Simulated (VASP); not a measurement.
The system is Ti2CS.

```
CELL_PARAMETERS angstrom
3.21000 0.00000 0.00000
-1.60500 2.77994 0.00000
0.00000 0.00000 11.20000
ATOMIC_POSITIONS crystal
Ti 0.33333 0.66667 0.09900
Ti 0.66667 0.33333 0.59900
Ti 0.33333 0.66667 0.40100
Ti 0.66667 0.33333 0.90100
C 0.00000 0.00000 0.00000
C 0.00000 0.00000 0.50000
S 0.66667 0.33333 0.25000
S 0.33333 0.66667 0.75000
```

| Item | Value |
| --- | --- |
| Program | VASP 6.6.1 |
| Task | relaxation of cell and atoms |
| Functional | LDA |
| Potentials or basis | VASP PAW LDA potentials, release 64 (Ti_sv, C, S) |
| Cutoff | 600 eV |
| k mesh | 15 × 15 × 4 |
| Occupations | methfessel-paxton, width 0.1 eV |
| Spin | no spin polarisation |

At the start: pressure -10.1 GPa; volume 12.49 Å³/atom.

Question: How do energy, volume and symmetry change on relaxing?

Answer: Over 10 steps the energy falls by 22.5 meV/atom and the volume is 11.83 Å³/atom (-5.3 %); space group P6_3/mmc (No. 194, to 0.05 Å).

The path:
```csv
step,energy change (eV),largest force (eV/Å),pressure (GPa),volume (Å³)
1,0.0000,0.0044,-10.11,99.94
2,0.0933,0.7412,15.46,88.97
3,-0.1711,0.3127,-0.12,94.85
4,-0.1712,0.3190,0.12,94.75
5,-0.1799,0.0662,0.08,94.49
6,-0.1801,0.0090,0.14,94.53
7,-0.1801,0.0010,0.12,94.53
8,-0.1802,0.0004,-0.11,94.64
9,-0.1802,0.0000,-0.11,94.62
10,-0.1802,0.0003,-0.06,94.60
```

Final structure:
```yaml
crystal:
  lattice:
    - [3.14350, 0.00000, 0.00000]
    - [-1.57175, 2.72235, 0.00000]
    - [0.00000, 0.00000, 11.05451]
  atoms:
    - { symbol: Ti, position: [0.33333, 0.66667, 0.10003] }
    - { symbol: Ti, position: [0.66667, 0.33333, 0.60003] }
    - { symbol: Ti, position: [0.33333, 0.66667, 0.39997] }
    - { symbol: Ti, position: [0.66667, 0.33333, 0.89997] }
    - { symbol: C, position: [0.00000, 0.00000, 0.00000] }
    - { symbol: C, position: [0.00000, 0.00000, 0.50000] }
    - { symbol: S, position: [0.66667, 0.33333, 0.25000] }
    - { symbol: S, position: [0.33333, 0.66667, 0.75000] }
```

Time and hardware: the LDA cell relaxation behind this (8 atoms in its input) took 15 min of wall time on 2 MPI ranks of Intel Xeon 6975P-C (Granite Rapids). Launch command: `mpirun -np 2 vasp_std > vasp.out`. The host was shared, so the time is rough.
